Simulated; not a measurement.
The system is Ga2AsP.

```
CELL_PARAMETERS angstrom
1.96511 1.13456 6.41726
-1.96511 1.13456 6.41726
0.00000 -2.26911 6.41726
ATOMIC_POSITIONS crystal
As 0.87507 0.87507 0.87507
Ga 0.49751 0.49751 0.49751
Ga 0.00244 0.00244 0.00244
P 0.37498 0.37498 0.37498
```

The cell comes from a database or a generator and needn't be the stable form of this composition.

Program: an electronic-structure code. Alike in all runs: task projected density of states; potentials or basis built-in PAW; no spin polarisation; cell as given; k mesh 5 × 5 × 5; smearing fermi-dirac 0.05 eV.

Q: Order these runs on this cell by their pressure, lowest first.
A. level HSE06; cutoff (eV) 420
B. level r2SCAN0; cutoff (eV) 500
C. level LDA; cutoff (eV) 420

A: C (-2.5 GPa), B (-1.0 GPa), A (0.7 GPa).

Caveats: odd divisions of the mesh miss points on the zone boundary, where band edges often lie, so the gap on the mesh can be too wide; the PAW data sets come from PBE, with cores solved anew for the run's functional, which leaves a small shift of forces and pressure; the density of states is complete only up to the lowest level of the last band computed; the thresholds are loose for stress (some runs).

Cost: 3 timed runs behind this (inputs of 4 atoms) needed 9.7 s to 2.3 min of wall time each, on 2 threads of Intel Xeon Platinum 8488C (Sapphire Rapids). Launch command: `dft run input.yaml --threads 2 --pin off --max-ram 5632MiB --backend cpu --events-out ev --progress --plain --runs-dir out`. The hosts were shared with other jobs. The program was a development build.
